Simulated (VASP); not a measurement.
# Mg3Sb2 (P-3m1) in VASP: settings compared

Aim: see how the results for Mg3Sb2 move with the level of theory and the settings. Levels: BLYP, PBE. Tasks: relaxation of cell and atoms, single point.

Program: VASP 6.6.1. These are calculated values, not measurements. Logs are shortened: lines on timing, memory, paths and dates and some standing lists are left out, and cuts for length are marked.

## 1. The crystal as given

The structure is trigonal, space group P-3m1 (No. 164). The conventional cell has a = 4.582 Å, b = 4.582 Å, c = 7.244 Å, α = 90.00°, β = 90.00°, γ = 120.00°. Sb (site symmetry 3m) has 7 Mg at 2.82 to 3.15 Å as nearest neighbours. Mg (site symmetry -3m) is surrounded by 6 Sb at 3.15 Å. Around Mg (site symmetry 3m) lie 4 Sb at 2.82 to 2.86 Å.

## 2. Relaxation of cell and atoms, BLYP

INCAR

```
PREC = Accurate ; ENCUT = 600
EDIFF = 1E-6 ; ISMEAR = -1
SIGMA = 0.05 ; LREAL = F
LASPH = T ; NELM = 100
ALGO = Normal ; ISIF = 3
LWAVE = F ; LCHARG = F
GGA = B5 ; ALDAX = 1.0
AGGAX = 1.0 ; AGGAC = 1.0
ALDAC = 0.0 ; IBRION = 2
NSW = 60 ; EDIFFG = -0.02
```

KPOINTS

```
regular mesh
0
Gamma
  7 7 4
```

POSCAR

```
Mg3Sb2
1.0
    4.5820000000      0.0000000000      0.0000000000
   -2.2910000000      3.9681284001      0.0000000000
    0.0000000000      0.0000000000      7.2440000000
Sb Mg
2 3
Direct
    0.6666666667      0.3333333333      0.7650000000
    0.3333333333      0.6666666667      0.2350000000
    0.0000000000      0.0000000000      0.0000000000
    0.6666666667      0.3333333333      0.3700000000
    0.3333333333      0.6666666667      0.6300000000
```

Potentials or basis: VASP PAW PBE potentials, release 64 (Sb, Mg).

The run is started by

```sh
$ cat potpaw_PBE.64/Sb/POTCAR potpaw_PBE.64/Mg/POTCAR > POTCAR
$ mpirun -np 1 vasp_std > vasp.out
```

OUTCAR:

```text
PREC = Accurate
   ENCUT = 600
   EDIFF = 1E-6
   ISMEAR = -1
   LREAL = F
   LASPH = T
   NELM = 100
   ISIF = 3
   GGA = B5
   IBRION = 2
   NSW = 60
   EDIFFG = -0.02

 ion  position               nearest neighbor table
   1  0.667  0.333  0.765-   5 2.82   5 2.82   5 2.82   4 2.86   3 3.15   3 3.15   3 3.15
   2  0.333  0.667  0.235-   4 2.82   4 2.82   4 2.82   5 2.86   3 3.15   3 3.15   3 3.15
   3  0.000  0.000  0.000-   1 3.15   2 3.15   2 3.15   1 3.15   1 3.15   2 3.15
   4  0.667  0.333  0.370-   2 2.82   2 2.82   2 2.82   1 2.86   5 3.25   5 3.25   5 3.25
   5  0.333  0.667  0.630-   1 2.82   1 2.82   1 2.82   2 2.86   4 3.25   4 3.25   4 3.25

  LATTYP: Found a hexagonal cell.
 ALAT       =     4.5820000000
 C/A-ratio  =     1.5809690092

  Lattice vectors:

 A1 = (   4.5820000000,   0.0000000000,   0.0000000000)
 A2 = (  -2.2910000000,   3.9681284001,   0.0000000000)
 A3 = (   0.0000000000,   0.0000000000,   7.2440000000)

Analysis of symmetry for initial positions (statically):
=====================================================================
 Subroutine PRICEL returns:
 Original cell was already a primitive cell.

 Routine SETGRP: Setting up the symmetry group for a
 hexagonal supercell.

 Subroutine GETGRP returns: Found 12 space group operations
 (whereof 12 operations were pure point group operations)
 out of a pool of 24 trial point group operations.

The static configuration has the point symmetry D_3d.

Analysis of symmetry for dynamics (positions and initial velocities):
=====================================================================
 Subroutine PRICEL returns:
 Original cell was already a primitive cell.

 Routine SETGRP: Setting up the symmetry group for a
 hexagonal supercell.

 Subroutine GETGRP returns: Found 12 space group operations
 (whereof 12 operations were pure point group operations)
 out of a pool of 24 trial point group operations.

The dynamic configuration has the point symmetry D_3d.

 Subroutine INISYM returns: Found 12 space group operations
 (whereof 12 operations are pure point group operations),
 and found     1 'primitive' translations

----------------------------------------------------------------------------------------

                                     Primitive cell

  volume of cell :     131.7101

  direct lattice vectors                    reciprocal lattice vectors
     4.582000000  0.000000000  0.000000000     0.218245308  0.126003987  0.000000000
    -2.291000000  3.968128400  0.000000000     0.000000000  0.252007974  0.000000000
     0.000000000  0.000000000  7.244000000     0.000000000  0.000000000  0.138045279

  length of vectors
     4.582000000  4.582000000  7.244000000     0.252007974  0.252007974  0.138045279

  position of ions in fractional coordinates (direct lattice)
     0.666666667  0.333333333  0.765000000
     0.333333333  0.666666667  0.235000000
     0.000000000  0.000000000  0.000000000
     0.666666667  0.333333333  0.370000000
     0.333333333  0.666666667  0.630000000

  ion indices of the primitive-cell ions
   primitive index   ion index
                 1           1
                 2           2
                 3           3
                 4           4
                 5           5

----------------------------------------------------------------------------------------

 KPOINTS: regular mesh

Automatic generation of k-mesh.
 Grid dimensions read from file:
 generate k-points for:    7    7    4

 Generating k-lattice:

  Cartesian coordinates                     Fractional coordinates (reciprocal lattice)
     0.031177901  0.018000570  0.000000000     0.142857143  0.000000000  0.000000000
     0.000000000  0.036001139  0.000000000     0.000000000  0.142857143  0.000000000
     0.000000000  0.000000000  0.034511320     0.000000000  0.000000000  0.250000000

  Length of vectors
     0.036001139  0.036001139  0.034511320

  Shift w.r.t. Gamma in fractional coordinates (k-lattice)
     0.000000000  0.000000000  0.000000000

 Subroutine IBZKPT returns following result:
 ===========================================

 Found     28 irreducible k-points:

 Following reciprocal coordinates:
            Coordinates               Weight
  0.000000  0.000000  0.000000      1.000000
  0.142857 -0.000000  0.000000      6.000000
  0.285714 -0.000000  0.000000      6.000000
  0.428571 -0.000000  0.000000      6.000000
  0.142857  0.142857  0.000000      6.000000
  0.285714  0.142857  0.000000     12.000000
[... 16 lines left out ...]
  0.285714 -0.000000  0.500000      6.000000
  0.428571 -0.000000  0.500000      6.000000
 [... further k-points ...]
   k-points           NKPTS =     28   k-points in BZ     NKDIM =     28   number of bands    NBANDS=     12
   number of dos      NEDOS =    301   number of ions     NIONS =      5
   total plane-waves  NPLWV =  96000
   dimension x,y,z NGX =    40 NGY =   40 NGZ =   60
   dimension x,y,z NGXF=    80 NGYF=   80 NGZF=  120
   ions per type =               2   3
   NGX,Y,Z   is equivalent  to a cutoff of  14.51, 14.51, 13.77 a.u.
   NGXF,Y,Z  is equivalent  to a cutoff of  29.03, 29.03, 27.54 a.u.
 SYSTEM =  unknown system
   PREC   = accura    normal or accurate (medium, high low for compatibility)
   ISTART =      0    job   : 0-new  1-cont  2-samecut
   ICHARG =      2    charge: 1-file 2-atom 10-const
   ISPIN  =      1    spin polarized calculation?
   LNONCOLLINEAR =      F non collinear calculations
   LSORBIT =      F    spin-orbit coupling
   LASPH  =      T    aspherical Exc in radial PAW
   ENCUT  =  600.0 eV  44.10 Ry    6.64 a.u.   9.15  9.15 14.47*2*pi/ulx,y,z
   NELM   =    100;   NELMIN=  2; NELMDL= -5     # of ELM steps
   EDIFF  = 0.1E-05   stopping-criterion for ELM
   LREAL  =      F    real-space projection
   EDIFFG = -.2E-01   stopping-criterion for IOM
   NSW    =     60    number of steps for IOM
   IBRION =      2    ionic relax: 0-MD 1-quasi-New 2-CG
   NFREE  =      1    steps in history (QN), initial steepest desc. (CG)
   ISIF   =      3    stress and relaxation
   ISYM   =      2    0-nonsym 1-usesym 2-fastsym
   POTIM  = 0.5000    time-step for ionic-motion
   TEBEG  =    0.0;   TEEND  =   0.0 temperature during run
   PSTRESS=    0.0 pullay stress
   NELECT =      16.0000    total number of electrons
   NUPDOWN=      -1.0000    fix difference up-down
   EMIN   =  10.00;   EMAX   =-10.00  energy-range for DOS
   EFERMI =   0.00;   METHOD = LEGACY
   ISMEAR =    -1;   SIGMA  =   0.05  broadening in eV -4-tet -1-fermi 0-gaus
   EFERMI_NEDOS =   21; number of points for ismear=-14 and -15
   IALGO  =     38    algorithm
   IMIX   =      4    mixing-type and parameters
     AMIX     =   0.40;   BMIX     =  1.00
     AMIX_MAG =   1.60;   BMIX_MAG =  1.00
  volume/ion in A,a.u.               =      26.34       177.76
  Fermi-wavevector in a.u.,A,eV,Ry     =   0.810790  1.532171  8.944205  0.657381
  Thomas-Fermi vector in A             =   1.920030
   LORBIT       =      0    0 simple, 1 ext, 2 COOP (PROOUT), +10 PAW based schemes
   GGA     = B5    functional components
   LHFCALC =     F    Hartree Fock is set to
   AEXX    =    0.0000 exact exchange contribution
   IVDW    =     0    specifies the selected vdW correction
   LEPSILON=     F    determine dielectric tensor
   LRPA    =     F    only Hartree local field effects (RPA)
 conjugate gradient relaxation of ions
 non-spin polarized calculation
  energy-cutoff  :      600.00
  volume of cell :      131.71
 maximum number of plane-waves:      4408
 NGX is ok and might be reduce to    40
   NGX = 19   NGY = 19   NGZ = 29

--------------------------------------- Ionic step        1  -------------------------------------------

 number of electron      16.0000000 magnetization

 Free energy of the ion-electron system (eV)
  ---------------------------------------------------
  ext. energy  EPLUGINS =         0.00000000
  ---------------------------------------------------
  free energy    TOTEN  =       -11.39273794 eV

  energy without entropy =      -11.39241110  energy(sigma->0) =      -11.39257452

------------------------ aborting loop because EDIFF is reached ----------------------------------------

  FORCE on cell =-STRESS in cart. coord.  units (eV):
  Direction    XX          YY          ZZ          XY          YZ          ZX
  --------------------------------------------------------------------------------------
  -------------------------------------------------------------------------------------
  Total        1.9711508      1.9711508      2.8482011      0.0000000      0.0000000      0.0000000
  in kB       23.9779031     23.9779031     34.6467092      0.0000000      0.0000000      0.0000000
  external PRESSURE =      27.5341718 kB  Pullay stress =       0.0000000 kB
[... 180 lines left out ...]
  energy  without entropy=      -11.4707593236  energy(sigma->0) =      -11.47109517

--------------------------------------- Ionic step        6  -------------------------------------------

 number of electron      16.0000000 magnetization

 Free energy of the ion-electron system (eV)
  ---------------------------------------------------
  ext. energy  EPLUGINS =         0.00000000
  ---------------------------------------------------
  free energy    TOTEN  =       -11.47155670 eV

  energy without entropy =      -11.47085794  energy(sigma->0) =      -11.47120732

 E-fermi :   4.3810     XC(G=0):  -7.9542

 val. band max:        4.2763730237   @ k =   0.0000   0.0000   0.0000
 cond. band min:       4.5663502870   @ k =   0.0000   0.4286   0.2500
 fundamental gap:      0.2899772632
 Fermi energy:         4.3809665843

 k-point     1 :       0.0000    0.0000    0.0000
  band No.  band energies     occupation
      1      -5.5811      2.00000
      2      -4.5467      2.00000
      3      -0.1979      2.00000
      4       3.4043      2.00000
      5       3.4043      2.00000
      6       4.0190      1.99857
      7       4.0190      1.99857
      8       4.2764      1.78022
      9       5.2427      0.00000
     10       5.6846      0.00000
     11       7.5752      0.00000
     12       7.5752      0.00000
[... 331 lines left out ...]
 k-point    24 :       0.4286   -0.0000    0.5000
  band No.  band energies     occupation
      1      -4.4989      2.00000
      2      -4.4827      2.00000
      3      -0.0669      2.00000
      4       0.2582      2.00000
      5       2.6960      2.00000
      6       2.7995      2.00000
      7       2.8869      2.00000
      8       2.9616      2.00000
      9       4.7137      0.00257
     10       6.0738      0.00000
     11       6.2197      0.00000
     12       7.0585      0.00000

 [... further k-points ...]

------------------------ aborting loop because EDIFF is reached ----------------------------------------

  FORCE on cell =-STRESS in cart. coord.  units (eV):
  Direction    XX          YY          ZZ          XY          YZ          ZX
  --------------------------------------------------------------------------------------
  -------------------------------------------------------------------------------------
  Total        0.0165907      0.0165907     -0.0482276      0.0000000      0.0000000      0.0000000
  in kB        0.1902899      0.1902899     -0.5531528      0.0000000      0.0000000      0.0000000
  external PRESSURE =      -0.0575243 kB  Pullay stress =       0.0000000 kB
[... 20 lines left out ...]
  FREE ENERGIE OF THE ION-ELECTRON SYSTEM (eV)
  ---------------------------------------------------
  free  energy   TOTEN  =       -11.4715567028 eV

  energy  without entropy=      -11.4708579358  energy(sigma->0) =      -11.47120732

 reached required accuracy - stopping structural energy minimisation
```

Wall time 4.1 min (1 thread of AMD EPYC 9R45 (Zen 5), shared host); peak memory 0.31 GiB.

What came out:

* Free energy: -11.4716 eV
* Relaxed volume: 27.94 Å³/atom
* Relaxed cell: a = 4.653 Å, b = 4.653 Å, c = 7.451 Å, α = 90.00°, β = 90.00°, γ = 120.00°
* Space group after relaxing (to 0.05 Å): P-3m1 (No. 164)
* Energy gained by relaxing: 15.8 meV/atom
* Ionic steps: 6
* Pressure after relaxing: 0.0 GPa
* Largest force after relaxing: 0.016 eV/Å
* Band gap on the k mesh: 0.29 eV, indirect (least direct gap 0.97 eV)

Forces in eV/Å, atoms in the order of the input:
```
Sb   0.000  0.000  0.009
Sb   0.000  0.000 -0.009
Mg   0.000  0.000  0.000
Mg   0.000  0.000 -0.016
Mg   0.000  0.000  0.016
```

Step by step:
| step | energy change (eV) | largest force (eV/Å) | pressure (GPa) | volume (Å³) |
| --- | --- | --- | --- | --- |
| 1 | 0.0000 | 0.3835 | 2.75 | 131.71 |
| 2 | -0.0772 | 0.0512 | -0.21 | 140.53 |
| 3 | -0.0774 | 0.0545 | -0.07 | 140.06 |
| 4 | -0.0784 | 0.0371 | -0.03 | 139.85 |
| 5 | -0.0787 | 0.0204 | 0.01 | 139.65 |
| 6 | -0.0788 | 0.0159 | -0.01 | 139.69 |

Final structure:
```
CELL_PARAMETERS angstrom
4.65269 0.00000 0.00000
-2.32634 4.02934 0.00000
0.00000 0.00000 7.45114
ATOMIC_POSITIONS crystal
Sb 0.66667 0.33333 0.76832
Sb 0.33333 0.66667 0.23168
Mg 0.00000 0.00000 0.00000
Mg 0.66667 0.33333 0.36820
Mg 0.33333 0.66667 0.63180
```

Levels at points of the mesh, in eV from the valence-band top:
```
           k point  band 6  band 7  band 8  band 9  band 10  band 11
(0.00, 0.00, 0.00)   -0.26   -0.26    0.00    0.97     1.41     3.30
(0.00, 0.00, 0.50)   -0.64   -0.51   -0.51    1.84     2.05     2.98
```

Caveat: the PAW data sets were made with another functional, which shifts forces and pressure a little; spin-orbit coupling is left out, which moves the levels of the heavy elements; an odd mesh through Γ misses points on the zone boundary, where band edges often lie. A hybrid or GW would open this gap; BLYP tends to underestimate it.

## 3. Single point, PBE

INCAR

```
SYSTEM = Mg3Sb2
PREC = Accurate
ENCUT = 520
EDIFF = 1E-7
ISMEAR = 0
SIGMA = 0.015
LREAL = .FALSE.
LASPH = .TRUE.
NELM = 60
ALGO = Fast
ISIF = 2
LWAVE = .FALSE.
LCHARG = .FALSE.
GGA = PE
NBANDS = 16
```

KPOINTS

```
Automatic mesh
0
G
  7 7 4
  0 0 0
```

POSCAR is that of step 2.

Potentials or basis: VASP PAW PBE potentials, release 64 (Sb, Mg).

The run is started by

```sh
$ cat potpaw_PBE.64/Sb/POTCAR potpaw_PBE.64/Mg/POTCAR > POTCAR
$ mpirun -np 1 vasp_std > vasp.out
```

Run time: 38 s. Hardware: 1 thread of Intel Xeon Platinum 8488C (Sapphire Rapids), shared host; peak memory 0.27 GiB.

Results (log left out):

- Free energy: -14.6039 eV
- Pressure: 1.0 GPa
- Largest force: 0.497 eV/Å
- Band gap on the k mesh: 0.34 eV, indirect (least direct gap 1.17 eV)

Forces on the atoms (eV/Å):
```
Sb   0.000  0.000  0.497
Sb   0.000  0.000 -0.497
Mg   0.000  0.000  0.000
Mg   0.000  0.000 -0.152
Mg   0.000  0.000  0.152
```

Stress tensor (GPa, compression positive):
```
0.72 0.00 0.00
0.00 0.72 0.00
0.00 0.00 1.43
```

Levels at points of the mesh, in eV from the valence-band top:
```csv
k point,band 5,band 6,band 7,band 8,band 9,band 10,band 11,band 12
"(0.00, 0.00, 0.00)",-1.03,-0.32,-0.32,0.00,1.17,1.34,3.14,3.14
"(0.00, 0.00, 0.50)",-0.77,-0.77,-0.60,-0.60,1.87,1.95,2.83,2.83
```

Caveat: spin-orbit coupling is left out, which moves the levels of the heavy elements; an odd mesh through Γ misses points on the zone boundary, where band edges often lie.

(Part 1 of 2 ends here.)
